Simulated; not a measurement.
# SrAlGeH: a single-point run

Wanted: a converged single-point run for SrAlGeH, and a check of what comes out. The structure is shown as the input types it.

Computed with an electronic-structure code (density functional or hybrid calculation with the settings of its input, plane waves (as first typed), unless a step's input says otherwise).

1 further run of the same task is left out (it didn't finish).

## Step 1: The structure to begin with

It takes space group P3m1 (No. 156, trigonal). The conventional cell has a = 4.241 Å, b = 4.241 Å, c = 4.983 Å, α = 90.00°, β = 90.00°, γ = 120.00°. Sr (site symmetry 3m) has 3 H at 2.51 Å as nearest neighbours. Around Al (site symmetry 3m) lie 1 H at 1.73 Å. Ge (site symmetry 3m) is surrounded by 3 Al at 2.50 Å. H (site symmetry 3m) is surrounded by 1 Al at 1.73 Å.

As a file:

```cif
data_structure
_symmetry_space_group_name_H-M 'P 1'
_symmetry_Int_Tables_number 1
_cell_length_a 4.2413
_cell_length_b 4.2413
_cell_length_c 4.9830
_cell_angle_alpha 90.000
_cell_angle_beta 90.000
_cell_angle_gamma 120.000
_cell_volume 77.63
loop_
_atom_site_label
_atom_site_type_symbol
_atom_site_fract_x
_atom_site_fract_y
_atom_site_fract_z
_atom_site_occupancy
Sr1 Sr 0.33333 0.66667 0.00022 1
Al1 Al 0.00000 0.00000 0.45797 1
Ge1 Ge 0.66667 0.33333 0.55988 1
H1 H 0.00000 0.00000 0.11113 1
```

## Step 2: Input and run

Contents of input.yaml:

```yaml
crystal:
  lattice:
    - [4.2412976383, 0.0, 0.0]
    - [-2.1206488191, 3.6730714998, 0.0]
    - [0.0, 0.0, 4.9829873218]
  atoms:
    - { symbol: Sr, position: [0.3333333333, 0.6666666667, 0.0002235468] }
    - { symbol: Al, position: [0.0, 0.0, 0.4579729877] }
    - { symbol: Ge, position: [0.6666666667, 0.3333333333, 0.5598753071] }
    - { symbol: H, position: [0.0, 0.0, 0.1111261584] }
kpoints:
  mp_grid: { grid: [6, 6, 4] }
hamiltonian:
  xc: pbesol
scf:
  occupations: { method: fixed }
  n_extra_bands: 5
  convergence: { dr2_threshold: 1.0 }
  max_iter: 94
output:
  forces: true
  stress: true
  eigenvalues: true
```

Command:

```bash
$ dft run input.yaml --threads 4 --pin off --max-ram 4608MiB --backend cpu --events-out ev --progress --plain --runs-dir out
```

What happens when this is run?

The run converged and reported no error, with warnings (force scf threshold loose, stress scf threshold loose). Its log warns: «scf.convergence.dr2_threshold = 1e0 eV is looser than this run's default, which is 1e-7 eV or tighter. The error in the forces grows as the threshold's square root ...»

The threshold asked is loose, but the program put off the close and ended at dr2 = 4.1e-7, so little accuracy was lost here.

To check: delete scf.convergence.dr2_threshold (the default then holds).

Time and hardware: of two timed runs behind this (inputs of 4 atoms), the shorter needed 2.3 s of wall time and the longer 3.1 s, on 4 threads of Arm Neoverse N1. Of these: PBEsol single point, 3.1 s. The hosts were shared with other jobs. The program was a development build.
